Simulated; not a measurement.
**BaZn: frozen-core PAW against all-electron methods**

```
Ba Zn
1.0
     4.07851    0.00000    0.00000
     0.00000    4.07851    0.00000
     0.00000    0.00000    4.07851
Ba Zn
1 1
Cartesian
  0.0000 0.0000 0.0000
  2.0393 2.0393 2.0393
```

Atoms are numbered in the order listed.

The conventional cell has a = 4.079 Å, b = 4.079 Å, c = 4.079 Å, α = 90.00°, β = 90.00°, γ = 90.00°. Ba (atom 1) is surrounded by 8 Zn at 3.53 Å. Around Zn (atom 2) lie 8 Ba at 3.53 Å.

The cell is the one relaxed in the Materials Project (mp-902), not relaxed further here; entries there can be hypothetical.

Spin–orbit coupling is left out, though it moves levels of the heavy atoms by tenths of an eV or more.

Methods: DFT, r2SCAN, PAW with the program's default frozen-core files, scalar-relativistic; DFT, r2SCAN, all-electron LAPW, scalar-relativistic.

For PAW: a Γ-centred 10×10×10 k mesh, Fermi–Dirac smearing of 0.03 eV, cutoff 500 eV, no spin polarisation; the PAW files were made with PBE, and the program remakes their frozen cores for this functional. LAPW targets a basis error of 0.25 meV/atom. The runs share mesh, smearing and spin set-up. Plane-wave (PAW) pressures include the program's estimate of the Pulay term.

Stress and pressure are positive in compression.

Levels count from the Fermi level.

PAW results:

| quantity | PAW |
| --- | --- |
| pressure (GPa) | 0.02 |
| highest filled level at M (eV) | -3.894 |
| lowest empty level at M (eV) | 0.721 |
| highest filled level at R (eV) | -1.254 |

(1) What does LAPW (all electrons) give for the same quantities?

Results:

(1) 
```tsv
quantity	LAPW
pressure (GPa)	0.02
highest filled level at M (eV)	-3.893
lowest empty level at M (eV)	0.722
highest filled level at R (eV)	-1.254
```

Of two timed runs behind this (inputs of 2 atoms), the shorter took 18 s of wall time and the longer 21 s, on one thread (processor not recorded). The program was a development build.
